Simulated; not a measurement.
# Relaxing KFeN

Level of theory: DFT PBE, scalar-relativistic, plane waves, PAW. Cutoff 420 eV, Γ-centred k mesh, Gaussian smearing, no spin polarisation in the final step.

A relaxed cell is given with its space group left out.

```xyz
3
Lattice="1.5375 0.8877 5.5207 -1.5375 0.8877 5.5207 0.0000 -1.7754 5.5207" Properties=species:S:1:pos:R:3 pbc="T T T"
K     0.0000    0.0000   16.0827
Fe    0.0000    0.0000    7.6857
N     0.0000    0.0000   12.7999
```

The zero of energy is the elements' standard structures at the same level (N₂ as a molecule); no fitted shifts are applied.

(1) What space group does it have?

(2) What is its formation energy per atom?

(3) Is it a metal?

## Answers

(1) R3m (No. 160). Conventional cell: a = 3.075 Å, c = 16.562 Å. K has 3 N at 2.86 Å, 6 K at 3.08 Å, 3 Fe at 3.19 Å, 1 N at 3.28 Å and 3 Fe at 3.38 Å; Fe has 3 N at 1.82 Å; N has 3 Fe at 1.82 Å.

(2) 0.144 eV/atom.

(3) No, the gap on the 12×12×12 mesh is 0.36 eV.

The final run used a 12×12×12 mesh on its 3-atom cell and 0.02 eV smearing.

Cost: 2 runs of about 1.9 core-minutes in all, on Intel Xeon Platinum 8375C (Ice Lake) (shared hosts).